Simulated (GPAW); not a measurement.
Input of a GPAW 26.7.0 run:

Contents of run.py:

```python
from ase import Atoms
from ase.filters import FrechetCellFilter
from ase.io import write
from ase.optimize import BFGS
from gpaw import GPAW, PW, setup_paths

setup_paths.insert(0, '.')

atoms = Atoms(['Ge', 'Ge', 'Al', 'Al', 'Mg'],
              cell=[[4.0935563023, 0.0, 0.0],
                    [-2.0467781512, 3.5451237496, 0.0],
                    [0.0, 0.0, 6.7541186]],
              scaled_positions=[[0.3333333333, 0.6666666667, 0.24304922],
                                [0.6666666667, 0.3333333333, 0.75695078],
                                [0.3333333333, 0.6666666667, 0.63241224],
                                [0.6666666667, 0.3333333333, 0.36758776],
                                [0.0, 0.0, 0.0]],
              pbc=True)

calc = GPAW(mode=PW(800),
            xc='PBEsol',
            kpts={'size': (5, 5, 3), 'gamma': True},
            occupations={'name': 'fermi-dirac', 'width': 0.05},
            nbands=24,
            convergence={'density': 1e-05, 'forces': 0.0001},
            maxiter=150,
            txt='gpaw.txt')
atoms.calc = calc
opt = BFGS(FrechetCellFilter(atoms), trajectory='relax.traj', logfile='-')
done = opt.run(fmax=0.02, steps=60)
calc.write('gs.gpw')
write('result.traj', atoms)
print('Converged:', done)
print('Cell:', atoms.cell.cellpar().round(4))
print('Volume:', round(atoms.get_volume(), 4))
print(atoms.get_scaled_positions().round(5))
```

Potentials or basis: PAW data sets generated in the run's folder for this functional, pw.

The run is started by

```sh
$ gpaw-setup -f PBEsol Al Ge Mg
$ OMP_NUM_THREADS=1 python run.py
```

Predict the relaxed cell.

a = 4.110 Å, b = 4.110 Å, c = 6.760 Å, α = 90.00°, β = 90.00°, γ = 120.00°.

Estimate the relaxed volume.

19.78 Å³/atom.

What does it give for the band gap on the k mesh?

None (metal or under the smearing width).

What does it give for the space group after relaxing (to 0.05 Å)?

P-3m1 (No. 164).

Forces in eV/Å, atoms in the order of the input:
```
Ge   0.000  0.000  0.008
Ge   0.000  0.000 -0.008
Al   0.000  0.000 -0.005
Al   0.000  0.000  0.005
Mg   0.000  0.000  0.000
```

Caveat: the real-space grid changes only in steps as the cell moves.

Cost: the PBEsol cell relaxation behind this (5 atoms in its input) took 2.2 min of wall time on one thread of Arm Neoverse V2. The host was shared with other jobs.
